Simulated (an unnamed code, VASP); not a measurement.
# RbCl: VASP beside the unnamed code

The input INCAR:

```
SYSTEM = RbCl
ALGO     = Normal         ! electronic algorithm
EDIFF    = 1E-6           ! SCF threshold, eV
ENCUT    = 520            ! plane-wave cutoff, eV
GGA      = PE             ! functional
ISIF     = 2              ! what is computed and relaxed
ISMEAR   = -1             ! smearing method
LASPH    = .True.         ! aspherical terms in the spheres
LCHARG   = .False.        ! write CHGCAR
LREAL    = .False.        ! projectors in reciprocal space
LWAVE    = .False.        ! write WAVECAR
NBANDS   = 15             ! bands
NELM     = 100            ! most SCF steps
PREC     = Accurate       ! precision mode
SIGMA    = 0.1            ! smearing width, eV
```

KPOINTS

```
k-points
0
Gamma
  2 2 2
  0 0 0
```

Contents of POSCAR:

```
RbCl
1.0
    4.1474432901      0.0000000000      0.0000000000
    0.0000000000      4.1474432901      0.0000000000
    0.0000000000      0.0000000000      4.1474432901
Rb Cl
1 1
Direct
    0.0000000000      0.0000000000      0.0000000000
    0.5000000000      0.5000000000      0.5000000000
```

Input for the unnamed code:

```yaml
crystal:
  lattice:
    - [4.1474432901, 0.0, 0.0]
    - [0.0, 4.1474432901, 0.0]
    - [0.0, 0.0, 4.1474432901]
  atoms:
    - { symbol: Rb, position: [0.0, 0.0, 0.0] }
    - { symbol: Cl, position: [0.5, 0.5, 0.5] }
basis:
  ecutwfc: 420
kpoints:
  mp_grid: { grid: [2, 2, 2] }
  band_path: { path: [VBM, CBM], npoints: 5 }
hamiltonian:
  xc: pbe
scf:
  occupations: { method: fermi_dirac }
output:
  forces: true
  stress: true
  eigenvalues: true
```

Alike in both runs: task single point; functional PBE; k mesh 2 × 2 × 2; no spin polarisation.

|  | VASP | unnamed code |
| --- | --- | --- |
| version | VASP 6.6.1 | unnamed code |
| potentials or method | VASP PAW PBE potentials, release 64 (Rb_sv, Cl) | scalar-relativistic, plane waves, PAW |
| plane-wave cutoff (eV) | 520 | 420 |
| occupations | fermi-dirac, width 0.1 eV | fermi-dirac |
| valence electrons in the cell | 16 | 16 |

|  | VASP | unnamed code | unnamed code less VASP |
| --- | --- | --- | --- |
| gap on the k mesh at the Fermi level (eV) | 4.28 | 4.28 | 0.000 |
| least direct gap on the mesh (eV) | 4.38 | 4.38 | 0.000 |
| pressure (GPa) | -0.8 | -0.8 | -0.01 |

Caveats: the k mesh is coarse (spacing up to 0.76 Å⁻¹), so the values aren't converged. A k mesh can miss the band edges. Expect the measured gap to be larger: semilocal functionals such as PBE lack the derivative discontinuity.

Run times:

- unnamed code: 7.2 s of wall time on 1 thread (processor not recorded), started by `dft run input.yaml --threads 1 --pin off --max-ram 1331MiB --backend cpu --events-out ev --progress --plain --runs-dir out`.

Each run was timed once on a host shared with other jobs, which can slow it. A time includes anything else that the run computed. The unnamed code was a development build.
